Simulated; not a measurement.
## MgRh: hydrostatic pressure series

The calculation used DFT r2SCAN, scalar-relativistic, plane waves, PAW. Settings: 500 eV cutoff, 14×14×14 k-mesh, Gaussian smearing of 0.10 eV, no spin polarisation.

The relaxed crystal:

```yaml
crystal:
  lattice:
    - [3.09036, 0.00000, 0.00000]
    - [0.00000, 3.09036, 0.00000]
    - [0.00000, 0.00000, 3.09036]
  atoms:
    - { symbol: Mg, position: [0.00000, 0.00000, 0.00000] }
    - { symbol: Rh, position: [0.50000, 0.50000, 0.50000] }
```

Cell and atoms are relaxed at each pressure within the symmetry of the start, at zero temperature, so transitions that lower the symmetry aren't seen. The k-mesh given is that at zero pressure and may differ at others. a, b and c are the lengths of the cell vectors above.

Pressures computed: -3, 3, 8, 15, 30, 60 GPa.

**Question.** At which pressure does the cell have a = 2.832, b = 2.832 and c = 2.832 Å?

**Answer.** About 60 GPa, where V/V0 = 0.770.

Time and hardware: 7 of the runs behind this (inputs of 2 atoms) took 22 to 33 s of wall time each (median 28 s), on one thread of Arm Neoverse V1. Among them: r2SCAN cell relaxation, 33 s. The hosts were shared, and the program was a development build.
